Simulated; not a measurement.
Runs of the program on Si2W. Symmetry: I4/mmm, No. 139, tetragonal system. Conventional cell: a = 3.214 Å, b = 3.214 Å, c = 7.830 Å, α = 90.00°, β = 90.00°, γ = 90.00°. Around W (site symmetry 4/mmm) lie 10 Si at 2.62 Å. Around Si (site symmetry 4mm) lie 5 Si at 2.59 to 2.63 Å and 5 W at 2.62 Å.

| task | level | cutoff (eV) | basis error allowed | pressure (GPa) | V0 of scaled cells (Å³/atom) | B0 (GPa) | largest force (eV/Å) |
| --- | --- | --- | --- | --- | --- | --- | --- |
| single point | PBE | 239 | 0.001 eV/atom | 3.3 | - | - | 0.07 |
| equation of state | r2SCAN | - | 0.002 eV/atom | - | 13.41 | 237 | - |
| equation of state | PBE | - | 0.001 eV/atom | - | (b) | 220 | - |
| band structure | PBE | 218 | 0.002 eV/atom | 3.3 | - | - | 0.07 |
| band structure | LDA | 218 | 0.002 eV/atom | -5.8 | - | - | 0.05 |
| equation of state | PBEsol | - | 0.002 eV/atom | - | 13.36 | 234 | - |
| equation of state | LDA | - | 0.002 eV/atom | - | (a) | 241 | - |
| band structure | PBEsol | 218 | 0.002 eV/atom | -2.0 | - | - | 0.02 |
| band structure | r2SCAN | 218 | 0.002 eV/atom | -1.3 | - | - | 0.02 |

Alike in all rows: potentials or basis all-electron LAPW, scalar-relativistic; no spin polarisation; cell as given; k mesh 12 × 12 × 12; smearing fermi-dirac 0.05 eV.

**Question.** Estimate the missing entries.

**Answer.** (a) 13.14; (b) 13.67.

Caveats: the cell was scaled at fixed shape and fractional positions, which overstates the stiffness of a crystal with free parameters, most of all of layers and chains (some runs).

Not every run made on this cell is shown here.

Time and hardware: 9 timed runs behind this (inputs of 3 atoms) needed 37 s to 6.8 min of wall time each (median 53 s), on 2 threads of various AMD EPYC, Arm Neoverse and Intel Xeon processors. Among them: LDA band structure, 37 s; PBE band structure, 37 s; r2SCAN band structure, 44 s; PBEsol equation of state, 54 s; PBE single point, 61 s; PBE equation of state, 6.8 min. Each time covers all that its run computed. The hosts were shared, so the times are rough. The program was a development build.
